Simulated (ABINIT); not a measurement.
Crystal: MgTe.

```
Te Mg
1.0
     4.52000    0.00000    0.00000
    -2.26000    3.91443    0.00000
     0.00000    0.00000    7.33000
Te Mg
2 2
Cartesian
  2.2600 1.3048 6.4870
  0.0000 2.6096 2.8220
  2.2600 1.3048 3.6650
  0.0000 2.6096 0.0000
```

Base run:

```yaml
Program: ABINIT 10.8.3 (patched build)
Functional: PBEsol
Potentials_or_basis: JTH PAW PBE v2.0
Cutoff: 517 eV
k_mesh: 7 × 7 × 4
Occupations: fermi-dirac, width 0.05 eV
Spin: no spin polarisation
```

Its results: band gap on the k mesh 2.44 eV, direct; pressure 1.1 GPa; largest force 0.229 eV/Å.

Q: The run is repeated on the same cell with these changes: functional from PBEsol to LDA; potentials or basis from JTH PAW PBE v2.0 to JTH PAW LDA v2.0. What comes out?

A: Band gap on the k mesh 2.32 eV, direct; pressure -0.2 GPa; largest force 0.224 eV/Å.

Caveats: spin-orbit coupling is left out, which moves the levels of the heavy elements; the PAW data sets were made with another functional, which shifts forces and pressure a little (some runs).

Wall time of the runs with 4 atoms in the input: LDA band structure, 2.8 min; PBEsol band structure, 3 min. They ran on one thread of Arm Neoverse V1. Launch command: `abinit run.abi > log 2>&1`. This isn't a like-for-like benchmark. The hosts were shared with other jobs, which can slow a run.
